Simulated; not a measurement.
Crystal: CoO.

```
CELL_PARAMETERS angstrom
3.19765 0.00000 0.00000
-1.59882 2.76924 0.00000
0.00000 0.00000 5.22871
ATOMIC_POSITIONS crystal
Co 0.33333 0.66667 0.50336
Co 0.00000 0.00000 0.00347
O 0.33333 0.66667 0.87156
O 0.00000 0.00000 0.37161
```

Measurements of this composition are mostly on another form, of space group No. 225.

Base run:

| Item | Value |
| --- | --- |
| Program | unnamed code |
| Functional | PBEsol |
| Potentials or basis | all-electron LAPW, scalar-relativistic |
| Cutoff | 448 eV |
| Density cutoff | 1790 eV |
| Basis error allowed | 0.001 eV/atom |
| k mesh | 10 × 10 × 5 |
| Occupations | fermi-dirac, width 0.05 eV |
| Spin | collinear spin, ferromagnetic start |
| Starting moments | [2.0, 2.0, 0.0, 0.0] μB |

Its results: band gap on the k mesh none (metal or under the smearing width); pressure -9.6 GPa; net moment 0.00 μB per cell; site moments Co +2.22, -2.22; O -0.16, +0.16 μB.

Question: The run is repeated on the same cell with these changes: functional from PBEsol to r2SCAN; basis error allowed from 0.001 eV/atom to 0.002 eV/atom. What comes out?

Answer: Band gap on the k mesh 0.78 eV, indirect (least direct gap 0.90 eV); pressure 0.7 GPa; net moment 0.00 μB per cell; site moments Co +2.48, -2.48; O -0.13, +0.13 μB.

Caveats: semilocal functionals often make such compounds metallic where correlation or magnetic order opens a gap, which also shifts bond lengths (some runs).

Not every run made on this cell is shown here.

Wall time of the runs with 4 atoms in the input: r2SCAN band structure, 30 s on 4 threads of AMD EPYC 9R45 (Zen 5); PBEsol single point, 1.7 min on 4 threads of Arm Neoverse V2. Launch command: `dft run input.yaml --threads 4 --pin off --max-ram 12288MiB --backend cpu --events-out ev --progress --plain --runs-dir out`. This isn't a like-for-like benchmark. The hosts were shared with other jobs. The program was a development build.
